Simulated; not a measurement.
# LaGe (Cmcm): a single-point run

Wanted: a converged single-point run for LaGe (Cmcm), and a check of what comes out. The structure is shown as the input types it.

Computed with an electronic-structure code (DFT r2SCAN, scalar-relativistic, plane waves, PAW, unless a step's input says otherwise).

## Step 1: The structure to begin with

Symmetry: Cmcm, No. 63, orthorhombic system. Conventional cell: a = 4.581 Å, b = 13.958 Å, c = 6.747 Å, α = 90.00°, β = 90.00°, γ = 90.00°. La (site symmetry m2m) has 8 Ge at 3.18 to 3.33 Å and 2 La at 3.61 Å as nearest neighbours. Around La (site symmetry m2m) lie 6 Ge at 3.17 to 3.19 Å. Ge (site symmetry m) has 2 Ge at 2.61 to 2.89 Å as nearest neighbours.

Coordinates:

```cif
data_structure
_symmetry_space_group_name_H-M 'P 1'
_symmetry_Int_Tables_number 1
_cell_length_a 7.3455
_cell_length_b 7.3455
_cell_length_c 6.7467
_cell_angle_alpha 90.000
_cell_angle_beta 90.000
_cell_angle_gamma 143.660
_cell_volume 215.71
loop_
_atom_site_label
_atom_site_type_symbol
_atom_site_fract_x
_atom_site_fract_y
_atom_site_fract_z
_atom_site_occupancy
La1 La 0.95393 0.04607 0.75000 1
La2 La 0.04607 0.95393 0.25000 1
La3 La 0.77361 0.22639 0.25000 1
La4 La 0.22639 0.77361 0.75000 1
Ge1 Ge 0.59981 0.40019 0.55694 1
Ge2 Ge 0.40019 0.59981 0.05694 1
Ge3 Ge 0.40019 0.59981 0.44306 1
Ge4 Ge 0.59981 0.40019 0.94306 1
```

## Step 2: The run

The input, input.yaml:

```yaml
crystal:
  lattice:
    - [2.290618432, -6.9791947143, 0.0]
    - [2.290618432, 6.9791947143, 0.0]
    - [0.0, 0.0, 6.7466577208]
  atoms:
    - { symbol: La, position: [0.9539267849, 0.0460732151, 0.75] }
    - { symbol: La, position: [0.0460732151, 0.9539267849, 0.25] }
    - { symbol: La, position: [0.7736112524, 0.2263887476, 0.25] }
    - { symbol: La, position: [0.2263887476, 0.7736112524, 0.75] }
    - { symbol: Ge, position: [0.5998140013, 0.4001859987, 0.5569351028] }
    - { symbol: Ge, position: [0.4001859987, 0.5998140013, 0.0569351028] }
    - { symbol: Ge, position: [0.4001859987, 0.5998140013, 0.4430648972] }
    - { symbol: Ge, position: [0.5998140013, 0.4001859987, 0.9430648972] }
basis:
  ecutwfc: 500
  ecutrho_ratio: 4
kpoints:
  mp_grid: { grid: [8, 8, 4] }
hamiltonian:
  xc: r2scan
scf:
  occupations: { method: fixed }
  max_iter: 75
output:
  forces: true
  stress: true
```

Launch:

```
$ dft run input.yaml --threads 4 --pin off --max-ram 8192MiB --backend cpu --events-out ev --progress --plain --runs-dir out
```

Log:

```text
Warning: RAYON_NUM_THREADS=4 ignored (pool sized by the plan → 4); use --threads N
Engine: dft, aarch64-unknown-linux-gnu
Pseudopotentials: kind: paw
Pseudopotential: La, paw, valence charge 11, recommended cutoff 500 eV (meta_gga), La.paw
Pseudopotential: Ge, paw, valence charge 14, recommended cutoff 500 eV (meta_gga), Ge.paw
Functional definition: r2SCAN
  parameter k0 = 0.174
  parameter k1 = 0.065
  parameter a1 = 4.9479
  exchange = r2scan_x(k0 = k0, k1 = k1, a1 = a1)
  correlation = r2scan_c
Crystal: 8 atoms, lattice volume = 215.713 Å³
Basis set: ecut = 500 eV, 5493 PW (Γ), exchange–correlation on 216×216×200 points (64 copies of the dense FFT grid, shifted against one another)
Bands: 60, of which v1, the nominal top of the filled ones, is band 50 counted from 1 (49 counted from 0)
Symmetry: 8 space group operations
Space group: Cmcm (ITA 63), of the structure as read, at distance tolerance 6.0e-5 Å
k-points: 63 of 256
Non-local potential: La, projectors of the file, l = 0: 3, l = 1: 2, l = 2: 2, l = 3: 3
Non-local potential: Ge, projectors of the file, l = 0: 2, l = 1: 2, l = 2: 3, l = 3: 1
PAW form: soft (Blöchl's): semilocal exchange-correlation on the pseudo side does not see the compensation charge
PAW frozen core: La, regenerated for the run's functional (the file was generated under x = pbe(κ = 0.804, μ = 0.2195149727645171), c = pbe(β = 0.06672455060314922))
PAW frozen core: Ge, regenerated for the run's functional (the file was generated under x = pbe(κ = 0.804, μ = 0.2195149727645171), c = pbe(β = 0.06672455060314922))
PAW one-centre angular grid: La, 974 points (default); XC on 160 Gauss nodes
PAW one-centre angular grid: Ge, 590 points (default); XC on 160 Gauss nodes
Initial density: superposition of atomic densities (neutral atoms: chi_scale 0, normalization atom), corrected by the library's trained network
Initial wavefunctions: pseudopotential atomic-orbital guess
Functional: x = r2scan, c = r2scan; τ floored in thin density (d = 2e-4 eV/Å³)
SCF iter   1: F=—  HF=-42277.548184 eV  |F-HF|=—  |Δ(HF+E_count)|=         —  Δρ=9.11e-3  dr2=3.66e-1  dr2_τ=1.94e-2  ethr=1.77e-3  ⟨swp⟩=4.1  Hψ=12536  notcnv=0  defer=467
preconditioner: auto → Resta (q_TF=auto, 2.400 Å⁻¹)  ε∞=3.6  [insulator: Δε(μ)=0.006 eV  Ē_g=11.336 eV  n_scr=52 (ndim 8)  ℏωp=18.2 eV  f_vac=0.000  ε∞_Penn≈3.6]
SCF iter   2: F=—  HF=-42277.731477 eV  |F-HF|=—  |Δ(HF+E_count)|=   1.83e-1  Δρ=3.71e-3  dr2=4.38e-2  dr2_τ=2.11e-3  ethr=3.66e-4  ⟨swp⟩=3.1  Hψ=7899  notcnv=0  defer=497
SCF iter   3: F=—  HF=-42277.728843 eV  |F-HF|=—  |Δ(HF+E_count)|=   2.63e-3  Δρ=1.63e-3  dr2=6.68e-3  dr2_τ=3.16e-4  ethr=4.38e-5  ⟨swp⟩=3.1  Hψ=6699  notcnv=0  defer=504
SCF iter   4: F=—  HF=-42277.730128 eV  |F-HF|=—  |Δ(HF+E_count)|=   1.28e-3  Δρ=6.48e-4  dr2=8.40e-4  dr2_τ=1.95e-5  ethr=6.68e-6  ⟨swp⟩=3.9  Hψ=6793  notcnv=0  defer=504
SCF iter   5: F=—  HF=-42277.730933 eV  |F-HF|=—  |Δ(HF+E_count)|=   8.05e-4  Δρ=2.05e-4  dr2=2.92e-4  dr2_τ=2.47e-6  ethr=8.40e-7  ⟨swp⟩=2.6  Hψ=6752  notcnv=0  defer=504
SCF iter   6: F=—  HF=-42277.730975 eV  |F-HF|=—  |Δ(HF+E_count)|=   4.17e-5  Δρ=7.93e-5  dr2=2.32e-5  dr2_τ=3.14e-7  ethr=2.92e-7  ⟨swp⟩=3.0  Hψ=6405  notcnv=0  defer=502
SCF iter   7: F=—  HF=-42277.730988 eV  |F-HF|=—  |Δ(HF+E_count)|=   1.37e-5  Δρ=3.60e-5  dr2=4.10e-6  dr2_τ=3.68e-8  ethr=2.32e-8  ⟨swp⟩=2.0  Hψ=6724  notcnv=0  defer=499
SCF iter   8: F=—  HF=-42277.730989 eV  |F-HF|=—  |Δ(HF+E_count)|=   5.56e-7  Δρ=9.76e-6  dr2=3.29e-7  dr2_τ=6.26e-9  ethr=4.10e-9  ⟨swp⟩=2.9  Hψ=6567  notcnv=0  defer=500
SCF iter   9: F=-42277.730989 eV  HF=-42277.730989 eV  |F-HF|=3.86e-9  |Δ(HF+E_count)|=   1.90e-7  Δρ=2.33e-6  dr2=2.54e-8  dr2_τ=3.20e-10  ethr=2.16e-10  ⟨swp⟩=4.9  Hψ=13781  notcnv=0
SCF 1 converged in 9 iterations: F = -42277.730989 eV  dr2 = 2.54e-8
SCF converged after 9 iterations
Free energy (F): -42277.730989 eV
Harris-Foulkes:  -42277.730989 eV  (|F-HF|=3.86e-9)
Internal energy: -42277.730989 eV  (E = F + TS)
E sigma→0 (E₀):  -42277.730989 eV
Fermi energy:    11.737664 eV
--- Per-component energies (eV) ---
  E_band       = -633.206589
  E_kinetic    = 1214.780179
  E_local      = -11416.633001  (includes V_loc(G=0)·N_el)
  E_nonlocal   = 2049.622789
  E_hartree    = 4967.067859
  E_xc         = -807.932860
  E_vxc        = -916.561163  (∫ρ·V_xc dr)
  E_paw        = -29882.364891  (= ΣΔE_a)
  E_vpaw       = -1546.307613  (= ΣTr[D̂ρ^β])
  E_aug_tail   = 0.000074  (compensation charges beyond the density's cutoff)
  E_vtau       = 47.749730  (kinetic-family band-sum trace: ∫τ·v_τ [+ j·A + Jᵃ·Aᵃ] dr)
  E_ewald      = -8398.202125
  E_core_change = -4.069013  (= ΣΔE_core)
  E_smearing   = -0.000000  (= −TS)
  E_closure    = 0.000000  (closes the sum)
  Σ components = -42277.730989   (vs F -42277.730989, Δ=0.00e0)
--- Forces (eV/Å), atoms counted from 1 ---
  atom   1  La     0.00000000    -0.08712697     0.00000000
  atom   2  La     0.00000000     0.08712697     0.00000000
  atom   3  La     0.00000000     0.01596189     0.00000000
  atom   4  La     0.00000000    -0.01596189     0.00000000
  atom   5  Ge     0.00000000     0.00770616     0.09341943
  atom   6  Ge     0.00000000    -0.00770616     0.09341943
  atom   7  Ge     0.00000000    -0.00770616    -0.09341943
  atom   8  Ge     0.00000000     0.00770616    -0.09341943
  max |Σ_I F_I| component: 2.86e-17 eV/Å
--- Stress (GPa, compression-positive) ---
        0.036426       0.000000       0.000000
        0.000000       0.091817       0.000000
        0.000000       0.000000      -0.104042
  P = ⅓ Tr σ = 0.0081 GPa (0.081 kbar)
--- Band table (eV; the first three rows and the last of 63) ---
  k-point 0: bands = ["-22.5231", "-22.4101", "-22.3636", "-22.3236", "-13.3771", "-13.3645", "-13.3187", "-13.3168", "-13.2839", "-13.2839", "-13.2791", "-13.2671", "-13.2463", "-13.2418", "-13.2397", "-13.2377", "-13.2234", "-13.2220", "-13.2141", "-13.2057", "-13.2035", "-13.2019", "-13.1818", "-13.1790", "-6.4151", "-6.2633", "-6.0880", "-5.8454", "-5.8218", "-5.7534", "-5.6042", "-5.5487", "-5.4616", "-5.4603", "-5.4162", "-5.3888", "0.8585", "2.7148", "3.8652", "4.7200", "7.3401", "7.4534", "9.2162", "9.4119", "9.5914", "9.8003", "10.0475", "10.3717", "10.5575", "11.3274", "11.7220", "12.1211", "12.5134", "12.5903", "12.8587", "12.8787", "13.0629", "13.1192", "13.1358", "13.4090"]
  k-point 1: bands = ["-22.5068", "-22.4269", "-22.3578", "-22.3295", "-13.3736", "-13.3642", "-13.3215", "-13.3214", "-13.2822", "-13.2784", "-13.2759", "-13.2642", "-13.2465", "-13.2436", "-13.2413", "-13.2412", "-13.2227", "-13.2220", "-13.2134", "-13.2072", "-13.2040", "-13.2029", "-13.1819", "-13.1799", "-6.3860", "-6.1593", "-6.1532", "-5.7982", "-5.7688", "-5.7405", "-5.6199", "-5.5714", "-5.5476", "-5.5039", "-5.4262", "-5.4170", "1.0987", "2.3987", "3.8645", "4.4531", "7.7724", "8.0766", "9.1718", "9.3827", "9.4004", "9.5316", "10.3375", "10.5057", "10.7362", "11.2247", "11.7214", "11.8016", "12.1562", "12.4808", "12.6863", "12.7387", "12.9110", "13.2687", "13.2754", "13.4352"]
  k-point 2: bands = ["-22.4671", "-22.4671", "-22.3436", "-22.3436", "-13.3669", "-13.3669", "-13.3248", "-13.3248", "-13.2790", "-13.2790", "-13.2638", "-13.2638", "-13.2465", "-13.2465", "-13.2448", "-13.2448", "-13.2219", "-13.2219", "-13.2107", "-13.2107", "-13.2043", "-13.2043", "-13.1814", "-13.1814", "-6.2934", "-6.2934", "-5.8620", "-5.8620", "-5.7493", "-5.7493", "-5.6177", "-5.6177", "-5.6167", "-5.6167", "-5.4193", "-5.4193", "1.7075", "1.7075", "4.0588", "4.0588", "8.6470", "8.6470", "9.1580", "9.1580", "9.2262", "9.2262", "10.5434", "10.5434", "10.8484", "10.8484", "11.6347", "11.6347", "12.2429", "12.2429", "12.8576", "12.8576", "12.9875", "12.9875", "13.2869", "13.2869"]
  k-point 62: bands = ["-22.4556", "-22.4556", "-22.3556", "-22.3556", "-13.3668", "-13.3668", "-13.3252", "-13.3252", "-13.2791", "-13.2791", "-13.2646", "-13.2646", "-13.2454", "-13.2454", "-13.2451", "-13.2451", "-13.2215", "-13.2215", "-13.2106", "-13.2106", "-13.2042", "-13.2042", "-13.1814", "-13.1814", "-6.1334", "-6.1334", "-5.8271", "-5.8271", "-5.7960", "-5.7960", "-5.6553", "-5.6553", "-5.6093", "-5.6093", "-5.5671", "-5.5671", "1.8210", "1.8210", "3.9204", "3.9204", "8.8443", "8.8443", "9.0462", "9.0462", "9.3814", "9.3814", "10.6621", "10.6621", "10.7348", "10.7348", "10.8385", "10.8385", "12.3873", "12.3873", "13.2215", "13.2215", "13.2837", "13.2837", "13.4169", "13.4169"]
```

It took 38 s on 4 threads of Arm Neoverse V1, shared host; peak memory 1.7 GiB.

## Step 3: A second look at the input

The run converged and reported no error, with warnings (band overlap at count, metallic iterate). Convergence says nothing about whether the input makes sense.

Look at the input: scf.occupations.method is fixed; scf.occupations.width is missing. The risk: fixed occupations where they can't hold. The run converged, but that does not make its result sound.

Run again and compare: set scf.occupations.method to gaussian and scf.occupations.width to 0.05.

## Step 4: A check with that setting changed

Other changes include scf.max_iter, kpoints.band_path, scf.n_extra_bands, output requests.

Edit input.yaml of step 2 so:

```diff
@@ -19,2 +19,9 @@
   mp_grid: { grid: [8, 8, 4] }
+  band_path:
+    path:
+      - [[0.0, 0.0, 0.0], [-0.5, 0.5, 0.0], [-0.27692991, 0.72307009, 0.0]]
+      - [[0.27692991, 0.27692991, 0.0], [0.0, 0.0, 0.0], [0.0, 0.0, 0.5], [0.27692991, 0.27692991, 0.5]]
+      - [[-0.27692991, 0.72307009, 0.5], [-0.5, 0.5, 0.5], [-0.5, 0.5, 0.0]]
+      - [[0.0, 0.0, 0.0], [0.0, 0.5, 0.0], [0.0, 0.5, 0.5], [0.0, 0.0, 0.5], [-0.5, 0.5, 0.5]]
+    npoints: 14
 hamiltonian:
@@ -22,4 +29,4 @@
 scf:
-  occupations: { method: fixed }
-  max_iter: 75
+  occupations: { method: gaussian, width: 0.05 }
+  n_extra_bands: 33
 output:
@@ -27 +34,10 @@
   stress: true
+  eigenvalues: true
+  populations: true
+  hubbard: { sites: [{ species: La, l: f }] }
+  dos: { projected: true, de: 0.02, nscf_kmesh: { grid: [12, 12, 6] } }
+  bader: true
+  write_density: true
+  write_potential: true
+  elf: true
+  volumetric_format: npy
```

Launch:

```
$ dft run input.yaml --threads 4 --pin off --max-ram 8192MiB --backend cpu --events-out ev --progress --plain --runs-dir out
```

From the output:

```text
[...]
Basis set: ecut = 500 eV, 5493 PW (Γ), exchange–correlation on 216×216×200 points (64 copies of the dense FFT grid, shifted against one another)
[...]
k-points: 63 of 256
[...]
SCF iter   1: F=—  HF=-42277.688554 eV  |F-HF|=—  |Δ(HF+E_count)|=         —  Δρ=9.16e-3  dr2=3.64e-1  dr2_τ=1.93e-2  ethr=1.77e-3  ⟨swp⟩=5.3  Hψ=18737  notcnv=0  defer=152
preconditioner: auto → Kerker (q_TF=auto, 2.400 Å⁻¹)  [metal: Δε(μ)=0.010 eV  Ē_g=12.388 eV  σ=0.050 eV  W_gap=0.11  n_scr=52 (ndim 8)  ℏωp=18.2 eV  f_vac=0.000  D(μ)=5.36/eV (n_scr^D=36)]
SCF iter   2: F=—  HF=-42277.894052 eV  |F-HF|=—  |Δ(HF+E_count)|=   2.05e-1  Δρ=5.05e-3  dr2=1.32e-1  dr2_τ=1.39e-3  ethr=3.64e-4  ⟨swp⟩=3.0  Hψ=9517  notcnv=0  defer=1730
[...]
SCF iter   8: F=—  HF=-42277.869526 eV  |F-HF|=—  |Δ(HF+E_count)|=   4.18e-7  Δρ=1.27e-5  dr2=7.65e-7  dr2_τ=4.73e-9  ethr=9.20e-9  ⟨swp⟩=2.8  Hψ=6667  notcnv=0  defer=1730
SCF iter   9: F=-42277.869526 eV  HF=-42277.869526 eV  |F-HF|=2.70e-9  |Δ(HF+E_count)|=   5.73e-8  Δρ=2.36e-6  dr2=2.26e-8  dr2_τ=3.37e-10  ethr=1.00e-10  ⟨swp⟩=13.0  Hψ=42898  notcnv=0
[...]
SCF converged after 9 iterations
Free energy (F): -42277.869526 eV
[...]
E sigma→0 (E₀):  -42277.866192 eV
[...]
Fermi energy:    11.422968 eV
[...]
  P = ⅓ Tr σ = 0.0177 GPa (0.177 kbar)
[...]
```

Wall time 2.6 min (4 threads of Arm Neoverse V1, shared host); peak memory 2.9 GiB.

Axes a, b and c in the maps are those of this run's conventional cell (a, b, c = 4.581, 13.958, 6.747 Å).

Density in a lattice plane of the grid's cell (edges 13.96 and 6.75 Å, at 0.000 of the third edge), which holds La and Ge.

Ten even steps from ' ' (0.05 e/Å³) to '@' (14.38 e/Å³):
```
                  ++@@                          
..  ..                              ....        
..  ..                              ....        
                  ++@@                          
                  ::==      ==::                
                            @@++                
..        ....                              ..  
..        ....                              ..  
                            @@++                
                  ::==      ==::                
```
Columns run along the first of these edges and rows up along the second, over one cell in 24 and 10 even steps from the bottom left corner. Atoms in the plane (fractional): La at (0.05, 0.75), La at (0.95, 0.25), La at (0.23, 0.25), La at (0.77, 0.75), Ge at (0.40, 0.56), Ge at (0.60, 0.06), Ge at (0.60, 0.44), Ge at (0.40, 0.94).

ELF in the same plane.

Ten even steps from '0' (0.04) to '9' (0.82):
```
696113465003555642883021
928714445445214419549104
928714445445214419549104
696113465003555642883021
001100156104640165100110
612038824655530056431169
940194591441254454441782
940194591441254454441782
612038824655530056431169
001100156104640165100110
```
Columns run along the first of these edges and rows up along the second, over one cell in 24 and 10 even steps from the bottom left corner. Atoms in the plane (fractional): La at (0.05, 0.75), La at (0.95, 0.25), La at (0.23, 0.25), La at (0.77, 0.75), Ge at (0.40, 0.56), Ge at (0.60, 0.06), Ge at (0.60, 0.44), Ge at (0.40, 0.94).

Both are smooth fields of the valence electrons: close to the nuclei they are not physical.

Outside the cores ELF peaks at 0.74 beside Ge, off the lines to its neighbours, 1.3 Å from Ge; 0.59 on the Ge–Ge line, 1.3 Å from Ge.

```
       run     ending         energy change  pressure (GPa)  gap (eV)  force (eV/Å)  cycles     time
 first try  converged  +16.9 meV/atom (σ→0)             0.0      0.00          0.09       9     38 s
second try  converged                     0             0.0      0.00          0.01       9  2.6 min
```

## Step 5: Outcome

```
                           quantity                                    value
                          first try                  converged, 9 SCF cycles
                 fault in the input  fixed occupations where they can't hold
                         second try                  converged, 9 SCF cycles
energy (zero set by the potentials)                           -42277.8695 eV
                           pressure                                 0.02 GPa
                    gap on the mesh                none (metal on this mesh)
                      largest force                               0.009 eV/Å
```

What this shows: Both runs converge, but the first lies +16.9 meV/atom from the second; on mending, the largest force goes from 0.09 to 0.01 eV/Å. Only the second answers the question as it was meant. The largest force in the second run is 0.009 eV/Å, so the atoms are close to their relaxed places.
